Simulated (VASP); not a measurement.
A run of VASP 6.6.1 is set up as follows.

The input INCAR:

```
PREC = Accurate
ENCUT = 520
EDIFF = 1E-7
ISMEAR = -1
SIGMA = 0.05
LREAL = False
LASPH = True
NELM = 120
ALGO = Normal
ISIF = 2
LWAVE = False
LCHARG = False
ISPIN = 2
MAGMOM = 2 2 0 0 0 0
LORBIT = 11
LMAXMIX = 4
GGA = PS
NBANDS = 39
KPAR = 2
```

File KPOINTS:

```
regular mesh
0
Gamma
  8 7 4
```

POSCAR

```
VClO
1.0
    3.3000000000      0.0000000000      0.0000000000
    0.0000000000      3.7800000000      0.0000000000
    0.0000000000      0.0000000000      7.9100000000
V Cl O
2 2 2
Direct
    0.5000000000      0.0000000000      0.8852000000
    0.0000000000      0.5000000000      0.1148000000
    0.0000000000      0.0000000000      0.6721000000
    0.5000000000      0.5000000000      0.3279000000
    0.0000000000      0.0000000000      0.0458000000
    0.5000000000      0.5000000000      0.9542000000
```

Potentials or basis: VASP PAW PBE potentials, release 64 (V_sv, Cl, O).

The run is started by

```bash
$ cat potpaw_PBE.64/V_sv/POTCAR potpaw_PBE.64/Cl/POTCAR potpaw_PBE.64/O/POTCAR > POTCAR
$ mpirun -np 2 vasp_std > vasp.out
```

Problem. Estimate the pressure.

Solution. -2.5 GPa.

Problem. Predict the band gap on the k mesh.

Solution. None (metal or under the smearing width).

Problem. Predict the net moment.

Solution. 4.00 μB per cell.

Forces in eV/Å, atoms in the order of the input:
```
V    0.000  0.000  0.250
V    0.000  0.000 -0.250
Cl   0.000  0.000  0.261
Cl   0.000  0.000 -0.261
O    0.000  0.000  0.105
O    0.000  0.000 -0.105
```

Caveat: the PAW data sets were made with another functional, which shifts forces and pressure a little; semilocal functionals often make such compounds metallic where correlation or magnetic order opens a gap, which also shifts bond lengths. With open d or f shells a metallic result of PBEsol can be an artefact of self-interaction; +U or a hybrid may open a gap.

The PBEsol single point behind this (6 atoms in its input) took 3.8 min of wall time on 2 MPI ranks of Intel Xeon Platinum 8375C (Ice Lake). The host was shared with other jobs.
